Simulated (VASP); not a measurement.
# PbSe: RPA energy, by functional

PbSe, Fm-3m (no. 225), 2 atoms in the cell.

| Functional | RPA correlation energy, extrapolated (eV) | RPA correlation energy without the interpolated long-wave part (eV) | Correlation energy at the largest cutoff (eV) | Total energy with exact exchange and no correlation (eV) | Total energy in the RPA (eV) |
|---|---|---|---|---|---|
| PBE | -26.376 | -26.064 | -24.558 | -15.775 | -42.152 |
| PBEsol | -26.430 | -26.112 | -24.619 | -15.625 | -42.056 |
| r2SCAN | -25.434 | -25.142 | -23.674 | -16.185 | -41.619 |
| HSE06 | -24.576 | -24.292 | -22.845 | -17.334 | -41.909 |
| PBE0 | -24.115 | -23.841 | -22.399 | -17.327 | -41.442 |
| HF | -19.128 | -18.946 | -17.645 | -19.125 | -38.254 |

Limits: The cell's absolute correlation energy isn't converged; only differences at like settings carry meaning.

## Input of the first row

INCAR.step1:
```
ISMEAR = 0
SIGMA = 0.05
EDIFF = 1E-8
PREC = Accurate
LASPH = True
LREAL = False
LCHARG = False
ENCUT = 250
GGA = PE
LWAVE = True
ALGO = Normal
```

INCAR.step2:
```
ISMEAR = 0
SIGMA = 0.05
EDIFF = 1E-8
PREC = Accurate
LASPH = True
LREAL = False
LCHARG = False
ENCUT = 250
GGA = PE
ALGO = Eigenval
NELM = 1
LWAVE = False
PRECFOCK = Fast
LHFCALC = True
AEXX = 1.0
ALDAC = 0.0
AGGAC = 0.0
HFRCUT = -1
```

INCAR.step3:
```
ISMEAR = 0
SIGMA = 0.05
EDIFF = 1E-8
PREC = Accurate
LASPH = True
LREAL = False
LCHARG = False
ENCUT = 250
GGA = PE
ALGO = Exact
NELM = 1
NBANDS = 531
LWAVE = True
```

INCAR.step4:
```
ISMEAR = 0
SIGMA = 0.05
EDIFF = 1E-8
PREC = Accurate
LASPH = True
LREAL = False
LCHARG = False
ENCUT = 250
GGA = PE
ALGO = ACFDT
NOMEGA = 12
NBANDS = 532
LWAVE = False
PRECFOCK = Fast
ESF_SPLINES = True
```

KPOINTS:
```
k-points
0
Gamma
  3 3 3
```

POSCAR:
```
PbSe
1.0
    0.0000000000      3.0606500000      3.0606500000
    3.0606500000      0.0000000000      3.0606500000
    3.0606500000      3.0606500000      0.0000000000
Pb Se
1 1
Direct
    0.0000000000      0.0000000000      0.0000000000
    0.5000000000      0.5000000000      0.5000000000
```

Commands (each step's output is kept before the next begins):
```
cat potpaw_PBE.64/Pb_d_GW/POTCAR potpaw_PBE.64/Se_GW/POTCAR > POTCAR
cp INCAR.step1 INCAR
mpirun -np 4 vasp_std > vasp.out
cp INCAR.step2 INCAR
mpirun -np 4 vasp_std > vasp.out
cp INCAR.step3 INCAR
mpirun -np 4 vasp_std > vasp.out
cp INCAR.step4 INCAR
mpirun -np 4 vasp_std > vasp.out
```

Changes of row 3 against the first:
```
(steps 1 and 3)
- GGA = PE
+ METAGGA = R2SCAN
+ LMIXTAU = True
```

VASP 6.6.1 took 44 s on 4 cores (Intel Xeon 6975P-C (Granite Rapids)), a shared host.
